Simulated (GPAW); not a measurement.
Set up this calculation in GPAW 26.7.0, as an ASE script.

```
Task                : single point
Functional          : PBE
Potentials or basis : GPAW PAW data sets (gpaw-data 1.2.1)
Cutoff              : 600 eV
Basis               : pw
k mesh              : 8 × 8 × 8
Occupations         : gaussian, width 0.05 eV
Spin                : no spin polarisation
Maxiter             : 150
```

Si:

```
CELL_PARAMETERS angstrom
-3.32544 3.32544 1.92239
3.32544 -3.32544 1.92239
3.32544 3.32544 -1.92239
ATOMIC_POSITIONS crystal
Si 0.82120 0.17880 0.00000
Si 0.17880 0.82120 0.00000
Si 0.82120 0.82120 0.64240
Si 0.17880 0.17880 0.35760
```

This isn't the form of Si at room conditions, which is diamond.

These files were run (other wordings do the same):

run.py

```python
from ase import Atoms
from ase.dft.bandgap import bandgap
from ase.io import write
from ase.units import Bohr, GPa
from gpaw import GPAW, PW
from gpaw.elf import elf_from_dft_calculation

atoms = Atoms(['Si', 'Si', 'Si', 'Si'],
              cell=[[-3.32544429, 3.32544429, 1.92238566],
                    [3.32544429, -3.32544429, 1.92238566],
                    [3.32544429, 3.32544429, -1.92238566]],
              scaled_positions=[[0.82119894, 0.17880106, 0.0],
                                [0.17880106, 0.82119894, 0.0],
                                [0.82119894, 0.82119894, 0.64239788],
                                [0.17880106, 0.17880106, 0.35760212]],
              pbc=True)

calc = GPAW(mode=PW(600),
            xc='PBE',
            kpts={'size': (8, 8, 8), 'gamma': True},
            occupations={'name': 'methfessel-paxton', 'order': 0, 'width': 0.05},
            nbands=18,
            convergence={'density': 1e-05, 'energy': 1e-05},
            maxiter=150,
            txt='gpaw.txt')
atoms.calc = calc
energy = atoms.get_potential_energy()
forces = atoms.get_forces()
stress = atoms.get_stress()
calc.write('gs.gpw')
write('result.traj', atoms)
print(f'Energy: {energy:.6f} eV')
print('Forces (eV/A):')
print(forces.round(4))
print('Stress (GPa):', (stress / GPa).round(3))
print('Fermi level:', round(calc.get_fermi_level(), 4), 'eV')
print(f'Gap: {bandgap(calc)[0]:.4f} eV, direct: {bandgap(calc, direct=True)[0]:.4f} eV')

# fields on the real-space grid
write('density.cube', atoms, data=calc.get_pseudo_density() * Bohr**3)
write('potential.cube', atoms, data=calc.get_electrostatic_potential())
write('elf.cube', atoms, data=elf_from_dft_calculation(calc).data)
```

Potentials or basis: GPAW PAW data sets (gpaw-data 1.2.1), pw.

Run with:

```sh
$ OMP_NUM_THREADS=1 python run.py
```

Results of the run:

| Property | Result |
| --- | --- |
| Pressure | 1.6 GPa |
| Largest force | 0.004 eV/Å |
| Band gap on the k mesh | 0.26 eV, indirect (least direct gap 0.38 eV) |

Wall time 50 s on 1 thread of Arm Neoverse V2, on a shared host, peak memory 0.24 GiB.
